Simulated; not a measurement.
Crystal: CrSBr.

```
Br Cr S
1.0
     3.54046    0.00000    0.00000
     0.00000    4.75547    0.00000
     0.00000    0.00000    8.39404
Br Cr S
2 2 2
Direct
  0.50000 0.50000 0.33404
  0.00000 0.00000 0.66596
  0.00000 0.50000 0.12126
  0.50000 0.00000 0.87874
  0.00000 0.00000 0.07050
  0.50000 0.50000 0.92950
```

The cell is a database's computed one.

Base run:

* Program: an electronic-structure code
* Functional: PBEsol
* Potentials or basis: built-in PAW
* Cutoff: 420 eV
* Density cutoff: 1680 eV
* k mesh: 8 × 6 × 3
* Occupations: fermi-dirac, width 0.05 eV
* Spin: collinear spin, ferromagnetic start
* Starting moments: [0.0, 0.0, 3.0, 3.0, 0.0, 0.0] μB

Its results: band gap on the k mesh 0.30 eV, direct; pressure -2.9 GPa; net moment 6.00 μB per cell; site moments Br +0.01; Cr +2.71; S -0.10 μB; largest force 0.342 eV/Å.

**Question.** The run is repeated on the same cell with these changes: functional from PBEsol to BLYP. What comes out?

**Answer.** Band gap on the k mesh 0.50 eV, direct; pressure 3.8 GPa; net moment 6.00 μB per cell; site moments Br +0.02; Cr +2.69; S -0.07 μB; largest force 0.344 eV/Å.

BLYP binds less tightly than PBEsol, so the same cell stands under more pressure.

Caveats: only a ferromagnetic start was run, and an antiferromagnetic order may lie lower in energy; the PAW data sets come from PBE, with cores solved anew for the run's functional, which leaves a small shift of forces and pressure; odd divisions of the mesh miss points on the zone boundary, where band edges often lie, so the gap on the mesh can be too wide (some runs); the density of states is complete only up to the lowest level of the last band computed (some runs); the potentials were made for another functional, which shifts forces and pressure (some runs).

A k mesh can miss the band edges.

Not every run made on this cell is shown here.

Run times: of two timed runs behind this (inputs of 6 atoms), the shorter took 19 s of wall time and the longer 46 s, on 2 threads of AMD EPYC 9R45 (Zen 5) or Arm Neoverse V2. Of these: BLYP band structure, 19 s. Launch command: `dft run input.yaml --threads 2 --pin off --max-ram 5632MiB --backend cpu --events-out ev --progress --plain --runs-dir out`. The hosts were shared, so the times are rough. The program was a development build.
